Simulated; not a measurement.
**SCF questions for Fe₂O₃**

The cell (10 atoms) is Fe₂O₃ as a measured crystal structure (space group R-3c). The computed pressure is over 10 GPa in size, so the cell is far from the computed equilibrium volume (the chosen U may not suit it). Source: COD entry 9000139; it may be a high-temperature, high-pressure or metastable form.

```yaml
crystal:
  lattice:
    - [2.51900, 1.45435, 4.59067]
    - [-2.51900, 1.45435, 4.59067]
    - [0.00000, -2.90869, 4.59067]
  atoms:
    - { symbol: Fe, position: [0.85530, 0.85530, 0.85530] }
    - { symbol: Fe, position: [0.64470, 0.64470, 0.64470] }
    - { symbol: Fe, position: [0.14470, 0.14470, 0.14470] }
    - { symbol: Fe, position: [0.35530, 0.35530, 0.35530] }
    - { symbol: O, position: [0.05590, 0.44410, 0.75000] }
    - { symbol: O, position: [0.75000, 0.05590, 0.44410] }
    - { symbol: O, position: [0.44410, 0.75000, 0.05590] }
    - { symbol: O, position: [0.94410, 0.55590, 0.25000] }
    - { symbol: O, position: [0.25000, 0.94410, 0.55590] }
    - { symbol: O, position: [0.55590, 0.25000, 0.94410] }
```

Site labels below count the atoms in this order, from 1.

Theory: DFT, PBE+U, PAW, plane waves, scalar-relativistic.

```
Hubbard term (Dudarev form) : U − J = 4.4 eV on Fe d, on Löwdin-orthonormalised all-electron atomic orbitals
Plane-wave cutoff           : 420 eV
k-point mesh                : 4×4×4 (Γ-centred)
Occupations                 : Fermi–Dirac smearing, 0.05 eV
Spin                        : collinear, starting moments Fe1 4.00, Fe2 4.00, Fe3 4.00, Fe4 4.00 μB
```

Moments by site are taken inside atomic spheres; the rest lies between them.

The starting density is a sum of atomic densities. β is the mixing step of the charge; the magnetisation has a step of its own, which the program sets unless it is named.

A static U favours moments and orbital order; the result depends on U and need not be the measured state. Only one magnetic start was run, with no search, so the state need not be the lowest.

Default run: converged in 11 iterations, ferromagnetic, site moments Fe1 3.92, Fe2 3.92, Fe3 3.92, Fe4 3.92, O5 0.39, O6 0.39, O7 0.39, O8 0.39, O9 0.39, O10 0.39 μB, total 20.00 μB per cell, a gap of 1.01 eV on the k-mesh. The search for lower states is off, and runs that name a mixer don't switch to direct minimisation.

Problem. Outcome with density-residual threshold 1e-11 eV?

Solution. Converged in 14 iterations: the same free energy.

Problem. What happens with cutoff 520 eV?

Solution. Converged in 11 iterations: free energy shifted by -4.7 meV/atom, forces change by up to 0.001 eV/Å.

Problem. Change to Gaussian smearing, width 0.05 eV (limit 70 iterations). Does it converge, and to what?

Solution. Converged in 11 iterations: free energy unchanged, zero-width estimate unchanged.

Problem. Rank these settings by the iterations they needed, fewest first.
A. linear mixing, β 0.4, Kerker
B. Broyden, β 0.5, preconditioner Kerker
C. iteration limit 15
D. Broyden, β 0.4, magnetisation mixing 0.1

Solution. C (11), B (19), D (20), A (44).

Command:
```sh
dft run input.yaml --threads 2 --pin off --max-ram 5120MiB --backend cpu --events-out ev --progress --plain --runs-dir out
```

Machine: 2 threads of Intel(R) Xeon(R) Platinum 8488C (Sapphire Rapids), on a shared host.

Problem. Estimate the wall time and peak memory of the default run on this machine.

Solution. 10 s, 0.58 GiB (11 iterations, 13 k-points after symmetry).
